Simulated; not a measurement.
# Energy ranking of PH4I structures

Method: DFT PBE, scalar-relativistic, plane waves, PAW. Settings: cutoff 420 eV, Γ-centred meshes no coarser than 0.19 Å⁻¹ for metals and 0.3 Å⁻¹ for insulators (2π included), Gaussian smearing.

Temperature and zero-point effects are left out. Only the structures computed here compete, so a lower one can exist. Weakly bound directions are ill-defined at this level, which has no dispersion term (PH4I P4/nmm, PH4I I4_1/amd). Spin–orbit coupling is left out. No run is spin-polarised.

```json
{"#": "1", "started from": "database cell", "space group": "P4/nmm (No. 129)", "atoms": "12", "V (Å³/atom)": "16.1", "ΔE (meV/atom)": "0", "gap on mesh (eV)": "3.64"}
{"#": "2", "started from": "zircon type, changed", "space group": "I4_1/amd (No. 141)", "atoms": "12", "V (Å³/atom)": "17.4", "ΔE (meV/atom)": "75", "gap on mesh (eV)": "2.76"}
```

The lowest structure: Space group P4/nmm (No. 129), tetragonal, a = 6.443 Å, c = 4.643 Å. Around H lie 1 P at 1.42 Å; around P lie 4 H at 1.42 Å; I has 4 H at 2.82 Å. Its energy against the elements is -0.094 eV/atom. Energies over the elements count from the lowest elemental structures computed at the same level (H₂ as a molecule), with no empirical corrections.

```cif
data_structure
_symmetry_space_group_name_H-M 'P4/nmm:1'
_symmetry_Int_Tables_number 129
_cell_length_a 6.4428
_cell_length_b 6.4428
_cell_length_c 4.6429
_cell_angle_alpha 90.000
_cell_angle_beta 90.000
_cell_angle_gamma 90.000
_cell_volume 192.73
loop_
_atom_site_label
_atom_site_type_symbol
_atom_site_symmetry_multiplicity
_atom_site_Wyckoff_symbol
_atom_site_fract_x
_atom_site_fract_y
_atom_site_fract_z
_atom_site_occupancy
H1 H 8 i 0.67902 0.50000 0.17876 1
P1 P 2 a 0.50000 0.50000 0.00000 1
I1 I 2 c 0.50000 0.00000 0.40839 1
```

The second: Space group I4_1/amd (No. 141), tetragonal, a = 7.112 Å, c = 8.239 Å. H is coordinated by 1 P at 1.44 Å; P is coordinated by 4 H at 1.44 Å; around I lie 4 H at 2.67 Å.

Time and hardware: 8 of the runs behind this (inputs of 2 to 12 atoms) took 4.1 s to 2.5 min of wall time each (median 41 s), on 1 to 4 threads of Arm Neoverse V2 (where recorded). For example: PBE relaxation (2 atoms), 9.1 s on one thread; PBE cell relaxation (4 runs, 4 to 12 atoms), 69 s to 2.5 min each on 1 to 4 threads. The times give a sense of scale, and aren't a controlled comparison. Some hosts were shared, so the times are rough. The program was a development build.
